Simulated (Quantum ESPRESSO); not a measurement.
## SiC (Moissanite 3C): zone-centre phonons and dielectric response under several settings

```
Si C
1.0
     0.00000    2.17900    2.17900
     2.17900    0.00000    2.17900
     2.17900    2.17900    0.00000
Si C
1 1
Direct
  0.00000 0.00000 0.00000
  0.75000 0.75000 0.75000
```

All runs used Quantum ESPRESSO 7.5; potentials PseudoDojo 0.4.1 SR PBE standard; k mesh 6 × 6 × 6, shifted; relaxed cell; no spin polarisation; cutoff 1116 eV; occupations smeared at first, fixed for the response.

```tsv
level	volume (Å³/atom)	lowest optical mode without the field (cm⁻¹)	highest mode with the field (cm⁻¹)	ε∞ (mean)	Born charge of atom 1 (e)
PBE+D2	?	?	?	?	?
PBE+D3(BJ)	10.28	796	967	6.91	2.70
rPW86PBE+rVV10	10.71	762	929	6.88	2.67
```

**Question.** What stands in the row left open?

**Answer.** Volume 10.32 Å³/atom; lowest optical mode without the field 793 cm⁻¹; highest mode with the field 963 cm⁻¹; ε∞ 6.92; Born charge of atom 1 2.70 e.

Caveats: the potentials were made for another functional, which shifts forces and pressure (some runs).

Time and hardware: 3 timed runs behind this took 1.8 to 3.7 min of wall time each, on one thread of Intel Xeon Platinum 8488C (Sapphire Rapids). Among them: PBE+D2 phonon run, 1.8 min. The hosts were shared with other jobs.
